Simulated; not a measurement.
**One run on BeCo (Pm-3m): parallel moments**

Method: DFT, PBE, PAW with the program's default frozen-core files, scalar-relativistic.

Command: `dft run input.yaml --threads 2 --pin off --max-ram 6144MiB --backend cpu --events-out ev --progress --plain --runs-dir out`

```yaml
crystal:
  lattice:
    - [2.606, 2.606, 0.0]
    - [2.606, 0.0, 2.606]
    - [2.606, 0.0, -2.606]
  atoms:
    - { symbol: Be, position: [0.0, 0.0, 0.0] }
    - { symbol: Be, position: [0.0, 0.5, 0.5] }
    - { symbol: Co, position: [0.5, 0.25, 0.75], spin: 2.0 }
    - { symbol: Co, position: [0.5, 0.75, 0.25], spin: 2.0 }
magnetization:
  spin_polarized: true
kpoints:
  mp_grid: { grid: [11, 11, 11] }
scf:
  occupations: { method: fermi_dirac, width: 0.05 }
  lower_state_search: "off"
hamiltonian:
  xc: pbe
  pseudopotentials: { kind: paw }
output:
  forces: true
  stress: true
  eigenvalues: true
  write_density: true
  write_potential: true
  elf: true
  volumetric_format: npy
```

Output:

```
Engine: dft
Pseudopotentials: kind: paw
Pseudopotential: Be, paw, valence charge 2, recommended cutoff 420 eV (normal), Be.paw
Pseudopotential: Co, paw, valence charge 17, recommended cutoff 420 eV (normal), Co.paw
Functional definition: PBE
  parameter kappa = 0.804
  parameter beta = 0.06672455060314922
  exchange = pbe_x(kappa = kappa, mu = beta*pi^2/3)
  correlation = pbe_c(beta = beta)
Crystal: 4 atoms, lattice volume = 35.396 Å³
Basis set: ecut = 420 eV, 701 PW (Γ), exchange–correlation on 50×50×50 points (8 copies of the dense FFT grid, shifted against one another)
Bands: 26, of which v1, the nominal top of the filled ones, is band 19 counted from 1 (18 counted from 0)
Symmetry: 96 space group operations
Space group: Pm-3m (ITA 221), of the structure as read, at distance tolerance 3.3e-5 Å
Magnetic group: BNS 221.92 (UNI 1594), of the structure as read, at distance tolerance 3.3e-5 Å
k-points: 56 of 1331
Non-local potential: Be, projectors of the file, l = 0: 2, l = 1: 2, l = 2: 1
Non-local potential: Co, projectors of the file, l = 0: 3, l = 1: 2, l = 2: 3, l = 3: 1
PAW form: soft (Blöchl's): semilocal exchange-correlation on the pseudo side does not see the compensation charge
PAW one-centre angular grid: Be, 110 points (default); XC on 64 Gauss nodes
PAW one-centre angular grid: Co, 590 points (default); XC on 64 Gauss nodes
Initial density: superposition of atomic densities (chi_scale 0.1, normalization cell)
Starting moments: Σ|m| = 4 μB on 2 of 4 sites
Initial wavefunctions: pseudopotential atomic-orbital guess
Functional: x = pbe(κ = 0.804, μ = 0.2195149727645171), c = pbe(β = 0.06672455060314922)
iter 1 solved again at ethr=2.37e-3 eV; its pass at ethr=3.10e-3 eV (dr2=9.00e-1 eV) is discarded
SCF iter   1: F=—  HF=-10438.597480 eV  |F-HF|=—  |Δ(HF+E_count)|=         —  Δρ=1.12e-1 (↑1.12e-1 ↓5.43e-2)  dr2=9.13e-1  dr2_m=2.17e0  M=1.893 μB ∫|m|=2.307 μB  β_m=0.30  ethr=2.37e-3  ⟨swp⟩=1.0  Hψ=15335  notcnv=0
preconditioner: auto → Kerker (q_TF=auto, 2.761 Å⁻¹)  [metal: Δε(μ)=0.006 eV  Ē_g=8.272 eV  σ=0.050 eV  W_gap=0.03  n_scr=14 (ndim 8)  ℏωp=29.3 eV  f_vac=0.000  D(μ)=4.31/eV (n_scr^D=58)]
[...]
iter 15 did not close the SCF: its close was put off for a magnetic moment that had not settled (scf_convergence_deferred on its scf_iter line)
SCF iter  15: F=-10439.035336 eV  HF=-10439.035336 eV  |F-HF|=1.17e-8  |Δ(HF+E_count)|=   2.78e-7  Δρ=1.52e-5 (↑1.52e-5 ↓5.72e-6)  dr2=2.80e-8  dr2_m=2.97e-8  M=0.724 μB ∫|m|=0.857 μB  β_m=0.99  ethr=2.63e-10  ⟨swp⟩=9.2  Hψ=18400  notcnv=0
SCF iter  16: F=-10439.035336 eV  HF=-10439.035336 eV  |F-HF|=2.36e-10  |Δ(HF+E_count)|=   6.96e-9  Δρ=2.31e-6 (↑1.18e-6 ↓2.31e-6)  dr2=5.93e-10  dr2_m=9.45e-10  M=0.725 μB ∫|m|=0.857 μB  ethr=7.37e-11  ⟨swp⟩=5.0  Hψ=13889  notcnv=0
SCF 1 converged in 16 iterations: F = -10439.035336 eV  dr2 = 5.93e-10
  greatest PAW one-centre occupation: 1.000 electrons in one spin orbital (limit 2), on the Co atom at site 3 (counted from 0), in its partial waves of l = 1
SCF converged after 16 iterations
Magnetization: 0.7246 μB (19.3623 up, 18.6377 down)
Absolute magnetization: 0.8572 μB (∫|ρ↑−ρ↓|, with the PAW one-centre terms)
Spin contamination: 0.0052 ħ² per cell (⟨S²⟩ above its minimum at these occupations)
Per-site moments (μB) at R_I (Å): [(-0.019647774057672023, 0.9309556584331771), (-0.01964777405767212, 0.9309556584331771), (0.38783214938625105, 0.9309556584331771), (0.38783214938625077, 0.9309556584331771)]
Free energy (F): -10439.035336 eV
Harris-Foulkes:  -10439.035336 eV  (|F-HF|=2.36e-10)
Internal energy: -10439.003738 eV  (E = F + TS)
E sigma→0 (E₀):  -10439.019537 eV
Entropy (-TS):   -0.031598 eV (-7.900 meV/atom)
Fermi energy:    14.426008 eV
--- Per-component energies (eV) ---
  E_band       = -574.794135
  E_kinetic    = 955.042667
  E_local      = -6802.928097  (includes V_loc(G=0)·N_el)
  E_nonlocal   = 917.077208
  E_hartree    = 2896.564106
  E_xc         = -359.414181
  E_vxc        = -454.499320  (∫ρ·V_xc dr)
  E_paw        = -3150.461880  (= ΣΔE_a)
  E_vpaw       = -982.617337  (= ΣTr[D̂ρ^β])
  E_aug_tail   = 0.000236  (compensation charges beyond the density's cutoff)
  E_ewald      = -4894.883795
  E_smearing   = -0.031598  (= −TS)
  E_closure    = -0.000000  (closes the sum)
  Σ components = -10439.035336   (vs F -10439.035336, Δ=0.00e0)
--- Forces (eV/Å), atoms counted from 1 ---
  atom   1  Be    -0.00000000    -0.00000000    -0.00000000
  atom   2  Be    -0.00000000    -0.00000000    -0.00000000
  atom   3  Co     0.00000000     0.00000000    -0.00000000
  atom   4  Co     0.00000000     0.00000000     0.00000000
  max |Σ_I F_I| component: 5.68e-28 eV/Å
--- Stress (GPa, compression-positive) ---
       -2.970569       0.000000       0.000000
       -0.000000      -2.970569      -0.000000
        0.000000       0.000000      -2.970569
  P = ⅓ Tr σ = -2.9706 GPa (-29.706 kbar)
--- Band table (eV; the first three rows and the last of 112) ---
  k-point 0 ↑: bands = ["-80.2620", "-80.2316", "-43.5802", "-43.5802", "-43.5802", "-43.4929", "-43.4929", "-43.4929", "4.8723", "10.4703", "10.4703", "10.4703", "11.6627", "11.6627", "14.1656", "14.1656", "14.1656", "14.9423", "14.9423", "21.0253", "21.0253", "21.0253", "21.5644", "21.5644", "21.5644", "22.0412"]
  k-point 1 ↑: bands = ["-80.2614", "-80.2321", "-43.5786", "-43.5784", "-43.5784", "-43.4949", "-43.4948", "-43.4948", "4.9985", "10.4508", "10.5419", "10.5419", "11.6846", "11.6846", "14.0853", "14.1207", "14.1207", "14.8279", "14.8279", "19.1686", "20.4258", "20.4258", "21.8183", "21.8183", "22.1441", "22.4536"]
  k-point 2 ↑: bands = ["-80.2596", "-80.2338", "-43.5742", "-43.5734", "-43.5734", "-43.5007", "-43.5001", "-43.5001", "5.3740", "10.3692", "10.7497", "10.7497", "11.7511", "11.7511", "13.8777", "13.9849", "13.9849", "14.5189", "14.5189", "17.1304", "19.8921", "19.8921", "21.2844", "21.2844", "22.4121", "23.2346"]
  k-point 55 ↓: bands = ["-79.7920", "-79.7874", "-43.1532", "-43.1502", "-43.1143", "-43.0685", "-43.0332", "-43.0314", "8.9741", "10.3131", "10.5034", "10.6592", "12.6384", "13.0108", "13.0203", "13.3514", "13.5440", "13.9588", "14.1062", "14.4581", "15.7392", "15.9976", "22.3646", "23.1069", "23.8687", "26.6556"]
```

Site moments (μB): Be1 -0.02, Be2 -0.02, Co3 0.39, Co4 0.39. Cell moment 0.72 μB.

The magnetic group in the log treats spin as a scalar label, without spin–orbit coupling.

The runs typed with the search for lower states off end where their start leads. The magnetic state is the one that this cell and start allow. It needn't be the compound's measured order, which may need a larger cell or be absent.

It took 6.7 s on 2 threads of Arm Neoverse V1, on a shared host, peak memory 0.36 GiB.
